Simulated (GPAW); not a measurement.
# AlNi3 (Fm-3m) in GPAW: a series of runs

Aim: see how the results for AlNi3 move with the level of theory and the settings. Levels: PBEsol+D3(BJ), PBEsol+D3(BJ)+ATM, PBEsol+D4. Tasks: relaxation of cell and atoms.

All numbers are computed with GPAW 26.7.0; they aren't measurements. Logs are shortened: lines on timing, memory, paths and dates and some standing lists are left out, and cuts for length are marked. The log counts tension as positive stress, the text compression.

### Step 1. The structure

Symmetry: Fm-3m, No. 225, cubic system. The conventional cell has a = 5.604 Å, b = 5.604 Å, c = 5.604 Å, α = 90.00°, β = 90.00°, γ = 90.00°. Ni (site symmetry -43m) has 4 Al at 2.43 Å and 4 Ni at 2.43 Å as nearest neighbours. Ni (site symmetry m-3m) is surrounded by 8 Ni at 2.43 Å. Al (site symmetry m-3m) has 8 Ni at 2.43 Å as nearest neighbours.

The cell comes from a database or a generator and needn't be the stable form of this composition.

### Step 2. Relaxation of cell and atoms, PBEsol+D3(BJ), collinear spin, ferromagnetic start

File run.py:

```python
from ase import Atoms
from ase.calculators.mixing import SumCalculator
from ase.filters import FrechetCellFilter
from ase.io import write
from ase.optimize import BFGS
from dftd3.ase import DFTD3
from gpaw import GPAW, PW, setup_paths

setup_paths.insert(0, '.')

atoms = Atoms(['Ni', 'Ni', 'Ni', 'Al'],
              cell=[[0.0, 2.8018887551, 2.8018887551],
                    [2.8018887551, 0.0, 2.8018887551],
                    [2.8018887551, 2.8018887551, 0.0]],
              scaled_positions=[[0.75, 0.75, 0.75],
                                [0.0, 0.0, 0.0],
                                [0.25, 0.25, 0.25],
                                [0.5, 0.5, 0.5]],
              pbc=True)
atoms.set_initial_magnetic_moments([1.0, 1.0, 1.0, 0.0])

calc = GPAW(mode=PW(600),
            xc='PBEsol',
            kpts={'size': (6, 6, 6), 'gamma': True},
            occupations={'name': 'fermi-dirac', 'width': 0.05},
            nbands=45,
            convergence={'density': 1e-05, 'forces': 0.0001},
            maxiter=150,
            txt='gpaw.txt')
atoms.calc = SumCalculator([calc, DFTD3(method='pbesol', damping='d3bj')])
opt = BFGS(FrechetCellFilter(atoms), trajectory='relax.traj', logfile='-')
done = opt.run(fmax=0.02, steps=60)
calc.write('gs.gpw')
write('result.traj', atoms)
print('Converged:', done)
print('Cell:', atoms.cell.cellpar().round(4))
print('Volume:', round(atoms.get_volume(), 4))
print(atoms.get_scaled_positions().round(5))
```

Potentials or basis: PAW data sets generated in the run's folder for this functional, pw.

The run is started by

```bash
$ gpaw-setup -f PBEsol Al Ni
$ OMP_NUM_THREADS=1 python run.py
```

gpaw.txt:

```text
__  _  _
 | _ |_)|_||  |
 |__||  | ||/\| - 26.7.0

Input parameters:
  mode=PW(ecut=600.0),
  convergence={'density': 1e-05, 'forces': 0.0001},
  kpts=MonkhorstPack(size=(6, 6, 6), gamma=True),
  maxiter=150,
  nbands=45,
  occupations=Occupations(name='fermi-dirac', width=0.05),
  xc=XC(name='PBEsol')

Diagonalizing LCAO Hamiltonian
Converting LCAO to pw mode

                    Ni

                Al

           Ni

       Ni

Atoms  # Å, Bohr magnetons
|   | symbol |        x |        y |        z |    initial magnetic moments |
|---|--------|----------|----------|----------|-----------------------------|
| 0 |     Ni | 4.202833 | 4.202833 | 4.202833 | ( 0.0000,  0.0000,  1.0000) |
| 1 |     Ni | 0.000000 | 0.000000 | 0.000000 | ( 0.0000,  0.0000,  1.0000) |
| 2 |     Ni | 1.400944 | 1.400944 | 1.400944 | ( 0.0000,  0.0000,  1.0000) |
| 3 |     Al | 2.801889 | 2.801889 | 2.801889 | ( 0.0000,  0.0000,  0.0000) |

Unit cell  # Å
| periodic |        x |        y |        z |  lengths |    angles |
|----------|----------|----------|----------|----------|-----------|
|      yes | 0.000000 | 2.801889 | 2.801889 | 3.962469 | 60.000000 |
|      yes | 2.801889 | 0.000000 | 2.801889 | 3.962469 | 60.000000 |
|      yes | 2.801889 | 2.801889 | 0.000000 | 3.962469 | 60.000000 |

Number of symmetries: 48
Symmetry operations  # r_c * U_cc + t_c -> r_c
|    | kind |            matrix            |
|----|------|------------------------------|
|  0 |  σ   |  1, 0, 0,  1, 0,-1,  1,-1, 0 |
|  1 |  C2  |  1, 0, 0,  1,-1, 0,  1, 0,-1 |
|  2 |  E   |  1, 0, 0,  0, 1, 0,  0, 0, 1 |
|  3 |  σ   |  1, 0, 0,  0, 0, 1,  0, 1, 0 |
|  4 |  C4  |  1, 0,-1,  1, 0, 0,  1,-1, 0 |
|  5 |  S6  |  1, 0,-1,  1,-1, 0,  1, 0, 0 |
|  6 |  σ   |  1, 0,-1,  0, 1,-1,  0, 0,-1 |
|  7 |  C3  |  1, 0,-1,  0, 0,-1,  0, 1,-1 |
|  8 |  S6  |  1,-1, 0,  1, 0, 0,  1, 0,-1 |
|  9 |  C4  |  1,-1, 0,  1, 0,-1,  1, 0, 0 |
| 10 |  C3  |  1,-1, 0,  0,-1, 1,  0,-1, 0 |
| 11 |  σ   |  1,-1, 0,  0,-1, 0,  0,-1, 1 |
| 12 |  σ   |  0, 1, 0,  1, 0, 0,  0, 0, 1 |
| 13 |  C4  |  0, 1, 0,  0, 1,-1, -1, 1, 0 |
| 14 |  C3  |  0, 1, 0,  0, 0, 1,  1, 0, 0 |
| 15 |  S6  |  0, 1, 0, -1, 1, 0,  0, 1,-1 |
| 16 |  C2  |  0, 1,-1,  1, 0,-1,  0, 0,-1 |
| 17 |  σ   |  0, 1,-1,  0, 1, 0, -1, 1, 0 |
| 18 |  S4  |  0, 1,-1,  0, 0,-1,  1, 0,-1 |
| 19 |  C4  |  0, 1,-1, -1, 1, 0,  0, 1, 0 |
| 20 |  C3  |  0, 0, 1,  1, 0, 0,  0, 1, 0 |
| 21 |  σ   |  0, 0, 1,  0, 1, 0,  1, 0, 0 |
[... 233 lines left out ...]
No gap
No difference between direct/indirect transitions

Stress tensor  # eV/Ang^3
|         x |         y |         z |
|-----------|-----------|-----------|
| -0.008797 |  0.000000 |  0.000000 |
|  0.000000 | -0.008797 |  0.000000 |
|  0.000000 |  0.000000 | -0.008797 |

Forces  # eV/Ang
|        x |        y |       z |
|----------|----------|---------|
|  0.00000 | -0.00000 | 0.00000 |  # Ni   0
|  0.00000 | -0.00000 | 0.00000 |  # Ni   1
| -0.00000 |  0.00000 | 0.00000 |  # Ni   2
|  0.00000 |  0.00000 | 0.00000 |  # Al   3

Interpolating wave functions to new cell

                    Ni

                Al

           Ni

       Ni

Atoms  # Å, Bohr magnetons
|   | symbol |        x |        y |        z |    initial magnetic moments |
|---|--------|----------|----------|----------|-----------------------------|
| 0 |     Ni | 4.197916 | 4.197916 | 4.197916 | ( 0.0000,  0.0000, -0.0000) |
| 1 |     Ni | 0.000000 | 0.000000 | 0.000000 | ( 0.0000,  0.0000, -0.0000) |
| 2 |     Ni | 1.399305 | 1.399305 | 1.399305 | ( 0.0000,  0.0000, -0.0000) |
| 3 |     Al | 2.798611 | 2.798611 | 2.798611 | ( 0.0000,  0.0000, -0.0000) |

Unit cell  # Å
| periodic |        x |        y |         z |  lengths |    angles |
|----------|----------|----------|-----------|----------|-----------|
|      yes | 0.000000 | 2.798611 |  2.798611 | 3.957833 | 60.000000 |
|      yes | 2.798611 | 0.000000 |  2.798611 | 3.957833 | 60.000000 |
|      yes | 2.798611 | 2.798611 | -0.000000 | 3.957833 | 60.000000 |

Number of symmetries: 48
Symmetry operations  # r_c * U_cc + t_c -> r_c
|    | kind |            matrix            |
|----|------|------------------------------|
|  0 |  σ   |  1, 0, 0,  1, 0,-1,  1,-1, 0 |
|  1 |  C2  |  1, 0, 0,  1,-1, 0,  1, 0,-1 |
|  2 |  E   |  1, 0, 0,  0, 1, 0,  0, 0, 1 |
|  3 |  σ   |  1, 0, 0,  0, 0, 1,  0, 1, 0 |
|  4 |  C4  |  1, 0,-1,  1, 0, 0,  1,-1, 0 |
|  5 |  S6  |  1, 0,-1,  1,-1, 0,  1, 0, 0 |
|  6 |  σ   |  1, 0,-1,  0, 1,-1,  0, 0,-1 |
|  7 |  C3  |  1, 0,-1,  0, 0,-1,  0, 1,-1 |
|  8 |  S6  |  1,-1, 0,  1, 0, 0,  1, 0,-1 |
|  9 |  C4  |  1,-1, 0,  1, 0,-1,  1, 0, 0 |
| 10 |  C3  |  1,-1, 0,  0,-1, 1,  0,-1, 0 |
| 11 |  σ   |  1,-1, 0,  0,-1, 0,  0,-1, 1 |
| 12 |  σ   |  0, 1, 0,  1, 0, 0,  0, 0, 1 |
| 13 |  C4  |  0, 1, 0,  0, 1,-1, -1, 1, 0 |
| 14 |  C3  |  0, 1, 0,  0, 0, 1,  1, 0, 0 |
| 15 |  S6  |  0, 1, 0, -1, 1, 0,  0, 1,-1 |
| 16 |  C2  |  0, 1,-1,  1, 0,-1,  0, 0,-1 |
| 17 |  σ   |  0, 1,-1,  0, 1, 0, -1, 1, 0 |
| 18 |  S4  |  0, 1,-1,  0, 0,-1,  1, 0,-1 |
| 19 |  C4  |  0, 1,-1, -1, 1, 0,  0, 1, 0 |
| 20 |  C3  |  0, 0, 1,  1, 0, 0,  0, 1, 0 |
| 21 |  σ   |  0, 0, 1,  0, 1, 0,  1, 0, 0 |
[... 227 lines left out ...]
No gap
No difference between direct/indirect transitions

Stress tensor  # eV/Ang^3
|         x |         y |         z |
|-----------|-----------|-----------|
| -0.013434 |  0.000000 |  0.000000 |
|  0.000000 | -0.013434 |  0.000000 |
|  0.000000 |  0.000000 | -0.013434 |

Forces  # eV/Ang
|        x |        y |        z |
|----------|----------|----------|
|  0.00000 | -0.00000 | -0.00000 |  # Ni   0
|  0.00000 |  0.00000 | -0.00000 |  # Ni   1
|  0.00000 | -0.00000 |  0.00000 |  # Ni   2
| -0.00000 | -0.00000 | -0.00000 |  # Al   3

Interpolating wave functions to new cell

                    Ni

                Al

           Ni

       Ni

Atoms  # Å, Bohr magnetons
|   | symbol |         x |        y |        z |    initial magnetic moments |
|---|--------|-----------|----------|----------|-----------------------------|
| 0 |     Ni |  4.169802 | 4.169802 | 4.169802 | ( 0.0000,  0.0000, -0.0000) |
| 1 |     Ni | -0.000000 | 0.000000 | 0.000000 | ( 0.0000,  0.0000, -0.0000) |
| 2 |     Ni |  1.389934 | 1.389934 | 1.389934 | ( 0.0000,  0.0000, -0.0000) |
| 3 |     Al |  2.779868 | 2.779868 | 2.779868 | ( 0.0000,  0.0000,  0.0000) |

Unit cell  # Å
| periodic |         x |         y |         z |  lengths |    angles |
|----------|-----------|-----------|-----------|----------|-----------|
|      yes | -0.000000 |  2.779868 |  2.779868 | 3.931327 | 60.000000 |
|      yes |  2.779868 | -0.000000 |  2.779868 | 3.931327 | 60.000000 |
|      yes |  2.779868 |  2.779868 | -0.000000 | 3.931327 | 60.000000 |

Number of symmetries: 48
Symmetry operations  # r_c * U_cc + t_c -> r_c
|    | kind |            matrix            |
|----|------|------------------------------|
|  0 |  σ   |  1, 0, 0,  1, 0,-1,  1,-1, 0 |
|  1 |  C2  |  1, 0, 0,  1,-1, 0,  1, 0,-1 |
|  2 |  E   |  1, 0, 0,  0, 1, 0,  0, 0, 1 |
|  3 |  σ   |  1, 0, 0,  0, 0, 1,  0, 1, 0 |
|  4 |  C4  |  1, 0,-1,  1, 0, 0,  1,-1, 0 |
|  5 |  S6  |  1, 0,-1,  1,-1, 0,  1, 0, 0 |
|  6 |  σ   |  1, 0,-1,  0, 1,-1,  0, 0,-1 |
|  7 |  C3  |  1, 0,-1,  0, 0,-1,  0, 1,-1 |
|  8 |  S6  |  1,-1, 0,  1, 0, 0,  1, 0,-1 |
|  9 |  C4  |  1,-1, 0,  1, 0,-1,  1, 0, 0 |
| 10 |  C3  |  1,-1, 0,  0,-1, 1,  0,-1, 0 |
| 11 |  σ   |  1,-1, 0,  0,-1, 0,  0,-1, 1 |
| 12 |  σ   |  0, 1, 0,  1, 0, 0,  0, 0, 1 |
| 13 |  C4  |  0, 1, 0,  0, 1,-1, -1, 1, 0 |
| 14 |  C3  |  0, 1, 0,  0, 0, 1,  1, 0, 0 |
| 15 |  S6  |  0, 1, 0, -1, 1, 0,  0, 1,-1 |
| 16 |  C2  |  0, 1,-1,  1, 0,-1,  0, 0,-1 |
| 17 |  σ   |  0, 1,-1,  0, 1, 0, -1, 1, 0 |
| 18 |  S4  |  0, 1,-1,  0, 0,-1,  1, 0,-1 |
| 19 |  C4  |  0, 1,-1, -1, 1, 0,  0, 1, 0 |
| 20 |  C3  |  0, 0, 1,  1, 0, 0,  0, 1, 0 |
| 21 |  σ   |  0, 0, 1,  0, 1, 0,  1, 0, 0 |
[... 228 lines left out ...]
No gap
No difference between direct/indirect transitions

Stress tensor  # eV/Ang^3
|         x |         y |         z |
|-----------|-----------|-----------|
| -0.041527 | -0.000000 | -0.000000 |
| -0.000000 | -0.041527 | -0.000000 |
| -0.000000 | -0.000000 | -0.041527 |

Forces  # eV/Ang
|        x |        y |        z |
|----------|----------|----------|
| -0.00000 | -0.00000 | -0.00000 |  # Ni   0
| -0.00000 |  0.00000 |  0.00000 |  # Ni   1
| -0.00000 |  0.00000 | -0.00000 |  # Ni   2
|  0.00000 | -0.00000 |  0.00000 |  # Al   3

# Writing to gs.gpw (mode='')
```

Run time: 3.5 min. Hardware: 1 thread of Arm Neoverse V1, shared host; peak memory 0.25 GiB.

What came out:

```yaml
Free_energy: -31.2040 eV
Relaxed_volume: 10.74 Å³/atom
Relaxed_cell: a = 3.931 Å, b = 3.931 Å, c = 3.931 Å, α = 60.00°, β = 60.00°, γ = 60.00°
Space_group_after_relaxing_to_0.05_Å: Fm-3m (No. 225)
Energy_gained_by_relaxing: 3.8 meV/atom
Ionic_steps: 3
Pressure_after_relaxing: 0.1 GPa
Band_gap_on_the_k_mesh: none (metal or under the smearing width)
Net_moment: 0.00 μB per cell
Dispersion_energy_per_atom: -0.438 eV
```

Step by step:
```csv
step,energy change (eV),largest force (eV/Å),pressure (GPa),volume (Å³)
1,0.0000,0.0000,-4.78,43.99
2,-0.0043,0.0000,-4.08,43.84
3,-0.0153,0.0000,0.14,42.96
```

Final structure:
```
Ni Al
1.0
     0.00000    2.77987    2.77987
     2.77987    0.00000    2.77987
     2.77987    2.77987    0.00000
Ni Al
3 1
Direct
  0.75000 0.75000 0.75000
  0.00000 0.00000 0.00000
  0.25000 0.25000 0.25000
  0.50000 0.50000 0.50000
```

Caveat: each step starts from the last one's moments, so a moment once lost doesn't come back; the stock nickel data set gives pressures a few GPa off other programs; the real-space grid changes only in steps as the cell moves; pairwise dispersion overbinds metals, which lowers pressure and volume.

### Step 3. Relaxation of cell and atoms, PBEsol+D3(BJ)+ATM, collinear spin, ferromagnetic start

Changes to run.py since step 2:

```diff
@@ -29,3 +29,3 @@
             txt='gpaw.txt')
-atoms.calc = SumCalculator([calc, DFTD3(method='pbesol', damping='d3bj')])
+atoms.calc = SumCalculator([calc, DFTD3(damping='d3bj', params_tweaks=dict(method='pbesol', atm=True))])
 opt = BFGS(FrechetCellFilter(atoms), trajectory='relax.traj', logfile='-')
```

Potentials or basis: PAW data sets generated in the run's folder for this functional, pw.

The run is started by

```bash
$ gpaw-setup -f PBEsol Al Ni
$ OMP_NUM_THREADS=1 python run.py
```

Run time: 3.5 min. Hardware: 1 thread of Arm Neoverse V1, shared host; peak memory 0.29 GiB.

It converged, with:

| Property | Result |
| --- | --- |
| Free energy | -30.9945 eV |
| Relaxed volume | 10.82 Å³/atom |
| Relaxed cell | a = 3.941 Å, b = 3.941 Å, c = 3.941 Å, α = 60.00°, β = 60.00°, γ = 60.00° |
| Space group after relaxing (to 0.05 Å) | Fm-3m (No. 225) |
| Energy gained by relaxing | 1.9 meV/atom |
| Ionic steps | 3 |
| Pressure after relaxing | 0.1 GPa |
| Band gap on the k mesh | none (metal or under the smearing width) |
| Net moment | 0.00 μB per cell |
| Dispersion energy per atom | -0.382 eV |

Step by step:
| step | energy change (eV) | largest force (eV/Å) | pressure (GPa) | volume (Å³) |
| --- | --- | --- | --- | --- |
| 1 | 0.0000 | 0.0000 | -3.34 | 43.99 |
| 2 | -0.0021 | 0.0000 | -2.85 | 43.88 |
| 3 | -0.0075 | 0.0000 | 0.07 | 43.28 |

Final structure:
```cif
data_structure
_symmetry_space_group_name_H-M 'P 1'
_symmetry_Int_Tables_number 1
_cell_length_a 3.9409
_cell_length_b 3.9409
_cell_length_c 3.9409
_cell_angle_alpha 60.000
_cell_angle_beta 60.000
_cell_angle_gamma 60.000
_cell_volume 43.28
loop_
_atom_site_label
_atom_site_type_symbol
_atom_site_fract_x
_atom_site_fract_y
_atom_site_fract_z
_atom_site_occupancy
Ni1 Ni 0.75000 0.75000 0.75000 1
Ni2 Ni 0.00000 0.00000 0.00000 1
Ni3 Ni 0.25000 0.25000 0.25000 1
Al1 Al 0.50000 0.50000 0.50000 1
```

Levels at points of the mesh, in eV from the Fermi level:
Spin up:
```tsv
k point	band 23	band 24	band 25	band 26	band 27	band 28
(0.00, 0.00, 0.00)	-0.53	-0.49	-0.49	5.52	5.52	5.52
(0.50, 0.50, 0.00)	-0.74	-0.56	-0.34	-0.31	-0.31	0.01
(0.50, 0.50, 0.50)	-0.62	-0.44	-0.44	-0.09	4.37	4.37
```
Spin down:
| k point | band 22 | band 23 | band 24 | band 25 | band 26 | band 27 | band 28 | band 29 |
| --- | --- | --- | --- | --- | --- | --- | --- | --- |
| (0.00, 0.00, 0.00) | -0.53 | -0.53 | -0.49 | -0.49 | 5.52 | 5.52 | 5.52 | 6.09 |
| (0.50, 0.50, 0.00) | -1.04 | -0.74 | -0.56 | -0.34 | -0.31 | -0.31 | 0.01 | 4.40 |
| (0.50, 0.50, 0.50) | -0.62 | -0.62 | -0.44 | -0.44 | -0.09 | 4.37 | 4.37 | 4.97 |

Caveat: each step starts from the last one's moments, so a moment once lost doesn't come back; the stock nickel data set gives pressures a few GPa off other programs; the real-space grid changes only in steps as the cell moves; pairwise dispersion overbinds metals, which lowers pressure and volume.

### Step 4. Relaxation of cell and atoms, PBEsol+D4, collinear spin, ferromagnetic start

Changes to run.py since step 3:

```diff
@@ -5,3 +5,3 @@
 from ase.optimize import BFGS
-from dftd3.ase import DFTD3
+from dftd4.ase import DFTD4
 from gpaw import GPAW, PW, setup_paths
@@ -29,3 +29,3 @@
             txt='gpaw.txt')
-atoms.calc = SumCalculator([calc, DFTD3(damping='d3bj', params_tweaks=dict(method='pbesol', atm=True))])
+atoms.calc = SumCalculator([calc, DFTD4(method='pbesol')])
 opt = BFGS(FrechetCellFilter(atoms), trajectory='relax.traj', logfile='-')
```

The run is started by

```bash
$ gpaw-setup -f PBEsol Al Ni
$ OMP_NUM_THREADS=1 python run.py
```

Wall time 5.9 min (1 thread of Arm Neoverse V1, shared host); peak memory 0.33 GiB.

Results (log left out):

```yaml
Free_energy: -30.5500 eV
Relaxed_volume: 10.89 Å³/atom
Relaxed_cell: a = 3.949 Å, b = 3.949 Å, c = 3.949 Å, α = 60.00°, β = 60.00°, γ = 60.00°
Space_group_after_relaxing_to_0.05_Å: Fm-3m (No. 225)
Energy_gained_by_relaxing: 0.7 meV/atom
Ionic_steps: 3
Pressure_after_relaxing: 0.0 GPa
Band_gap_on_the_k_mesh: none (metal or under the smearing width)
Net_moment: 0.00 μB per cell
Dispersion_energy_per_atom: -0.269 eV
```

Step by step:
```
step  energy change (eV)  largest force (eV/Å)  pressure (GPa)  volume (Å³)
   1              0.0000                0.0000           -2.09        43.99
   2             -0.0008                0.0000           -1.78        43.93
   3             -0.0029                0.0000            0.02        43.55
```

Final structure:
```
Ni Al
1.0
     0.00000    2.79243    2.79243
     2.79243    0.00000    2.79243
     2.79243    2.79243    0.00000
Ni Al
3 1
Direct
  0.75000 0.75000 0.75000
  0.00000 0.00000 0.00000
  0.25000 0.25000 0.25000
  0.50000 0.50000 0.50000
```

Levels at points of the mesh, in eV from the Fermi level:
Spin up:
```tsv
k point	band 22	band 23	band 24	band 25	band 26	band 27	band 28	band 29
(0.00, 0.00, 0.00)	-0.52	-0.52	-0.49	-0.49	5.50	5.50	5.50	6.05
(0.50, 0.00, 0.00)	-0.62	-0.62	-0.44	-0.44	-0.09	4.36	4.36	4.94
(0.50, 0.50, 0.00)	-1.03	-0.73	-0.56	-0.33	-0.31	-0.31	0.01	4.37
(0.50, 0.50, 0.50)	-0.62	-0.62	-0.44	-0.44	-0.09	4.36	4.36	4.94
```
Spin down:
```csv
k point,band 22,band 23,band 24,band 25,band 26,band 27,band 28,band 29
"(0.00, 0.00, 0.00)",-0.52,-0.52,-0.49,-0.49,5.50,5.50,5.50,6.05
"(0.50, 0.00, 0.00)",-0.62,-0.62,-0.44,-0.44,-0.09,4.36,4.36,4.94
"(0.50, 0.50, 0.00)",-1.03,-0.73,-0.56,-0.33,-0.31,-0.31,0.01,4.37
"(0.50, 0.50, 0.50)",-0.62,-0.62,-0.44,-0.44,-0.09,4.36,4.36,4.94
```

Caveat: each step starts from the last one's moments, so a moment once lost doesn't come back; the stock nickel data set gives pressures a few GPa off other programs; the real-space grid changes only in steps as the cell moves; pairwise dispersion overbinds metals, which lowers pressure and volume.

### Step 5. The runs side by side

```tsv
level	gap on the mesh (eV)	pressure (GPa)	moment (μB)	relaxed volume (Å³/atom)
PBEsol+D3(BJ)	none	0.1	0.00	10.74
PBEsol+D3(BJ)+ATM	none	0.1	0.00	10.82
PBEsol+D4	none	0.0	0.00	10.89
```

Alike in all rows: task relaxation of cell and atoms; potentials or basis PAW data sets generated in the run's folder for this functional, pw; spin collinear, ferromagnetic start; cell relaxed; k mesh 6 × 6 × 6; cutoff (eV) 600; smearing fermi-dirac 0.05 eV.

Caveats: each step starts from the last one's moments, so a moment once lost doesn't come back; the stock nickel data set gives pressures a few GPa off other programs; the real-space grid changes only in steps as the cell moves; pairwise dispersion overbinds metals, which lowers pressure and volume.

Total energies depend on the potentials used, so only differences within one code and one set of settings carry meaning.
